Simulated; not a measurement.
A run of the program is set up as follows.

File input.yaml:

```yaml
crystal:
  lattice:
    - [3.4882679803, 0.0, 0.0]
    - [-1.7441339901, 3.0209286861, 0.0]
    - [0.0, 0.0, 6.18189375]
  atoms:
    - { symbol: Se, position: [0.6666666667, 0.3333333333, 0.24321068] }
    - { symbol: Ti, position: [0.3333333333, 0.6666666667, 0.9859768] }
    - { symbol: S, position: [0.0, 0.0, 0.77081351] }
hamiltonian:
  xc: lda
  pseudopotentials: { kind: paw }
  hubbard: { sites: [{ species: Ti, l: d, u_eff: 2.0 }] }
kpoints:
  mp_grid: { grid: [9, 9, 5] }
  band_path:
    path:
      - [[0.0, 0.0, 0.0], [0.5, 0.0, 0.0], [0.3333333333, 0.3333333333, 0.0], [0.0, 0.0, 0.0], [0.0, 0.0, 0.5], [0.5, 0.0, 0.5], [0.3333333333, 0.3333333333, 0.5], [0.0, 0.0, 0.5]]
      - [[0.5, 0.0, 0.5], [0.5, 0.0, 0.0]]
      - [[0.3333333333, 0.3333333333, 0.0], [0.3333333333, 0.3333333333, 0.5]]
    npoints: 14
scf:
  occupations: { method: fermi_dirac, width: 0.05 }
  n_extra_bands: 7
output:
  forces: true
  stress: true
  eigenvalues: true
  fatbands: false
```

Potentials or basis: built-in PAW.

Command:

```bash
$ dft run input.yaml --threads 2 --pin off --max-ram 5632MiB --backend cpu --events-out ev --progress --plain --runs-dir out
```

Problem. Predict the pressure.

Solution. -3.6 GPa.

Problem. What does it give for the largest force?

Solution. 0.184 eV/Å.

Problem. Predict the band gap on the k mesh.

Solution. None (metal or under the smearing width).

Eigenvalues of the final occupation matrices:
```tsv
site	spin	trace	eigenvalues
site 1	1	1.33	0.16 0.19 0.19 0.39 0.39
```

Caveat: U without spin polarisation on a metal has little footing; the PAW data sets come from PBE, with cores solved anew for the run's functional, which leaves a small shift of forces and pressure.

Cost: the LDA+U band structure behind this (3 atoms in its input) took 14 s of wall time on 2 threads of Arm Neoverse V1, with a peak memory of 0.45 GiB. The host was shared with other jobs. The program was a development build.
